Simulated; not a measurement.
Level of theory: DFT PBE, scalar-relativistic, plane waves, PAW. All cells share a 420 eV cutoff and Γ-centred k meshes spaced at most about 0.3 Å⁻¹ (about 0.25 or finer for metals, 2π included). No spin polarisation.

Each guess is relaxed in cell and atoms at zero pressure, on a coarse mesh first where it starts far from rest and then on a converged one. The steps can't lower the symmetry of the start, but it can rise. Energies are static (0 K, no zero-point motion).

Two unrelaxed guesses for Nb₂B₃:

Guess 1.

```
CELL_PARAMETERS angstrom
4.03750 0.00000 0.00000
-2.01875 3.49657 0.00000
0.00000 0.00000 3.88286
ATOMIC_POSITIONS crystal
Nb 0.33333 0.66667 0.00000
Nb 0.66667 0.33333 0.00000
B 0.33333 0.66667 0.50000
B 0.66667 0.33333 0.50000
B 0.00000 0.00000 0.00000
```

Guess 2.

```
CELL_PARAMETERS angstrom
2.70063 -3.04744 0.00000
2.70063 3.04744 0.00000
0.00000 0.00000 3.38135
ATOMIC_POSITIONS crystal
Nb 0.00000 0.50000 0.00000
Nb 0.50000 0.00000 0.00000
B 0.14862 0.14862 0.00000
B 0.85138 0.85138 0.00000
B 0.50000 0.50000 0.50000
```

Problem. Which guess leads to the lower structure, and by how much?

Solution. Guess 2 ends lower, by 0.39 eV/atom. Guess 1: P6/mmm at 11.0 Å³/atom → P6/mmm at 14.9 Å³/atom; Guess 2: Cmmm at 11.1 Å³/atom → Cmmm at 12.1 Å³/atom. Counting B atoms around Nb (those within 1.25 times the shortest such distance or 1.15 times the sum of covalent radii; a plus sign parts nearer from farther groups), the end of guess 1 has Nb 2+3 and the end of guess 2 has Nb 2. The end of guess 2 holds B–B pairs (shortest 1.82 Å); in the end of guess 1 the shortest B–B distance is 2.50 Å. End of guess 1. Conventional cell: a = 4.334 Å, c = 4.581 Å. Nb has 2 B at 2.29 Å, 3 Nb at 2.50 Å and 3 B at 2.50 Å; B on a site of symmetry -6m2 has 2 Nb at 2.29 Å and 3 B at 2.50 Å; around B on a site of symmetry 6/mmm lie 6 Nb at 2.50 Å. End of guess 2. Conventional cell: a = 5.009 Å, b = 8.824 Å, c = 2.736 Å. Nb is surrounded by 2 B at 2.23 Å, 2 Nb at 2.50 Å and 2 Nb at 2.74 Å; around B on a site of symmetry 2mm lie 1 B at 1.82 Å, 2 B at 2.10 Å and 2 Nb at 2.23 Å; B on a site of symmetry mmm is surrounded by 4 B at 2.10 Å.

Ends held by symmetry can be saddle points. Neither end is the lowest form computed: that has space group Cmcm (No. 63), is reached from a Materials Project cell and lies 1.78 eV/atom below the better end. Even the lowest of the cells shown lies +0.99 eV/atom against the elements. Some structure types and database cells were kept out of the candidates from the start, so a known form may be missing.
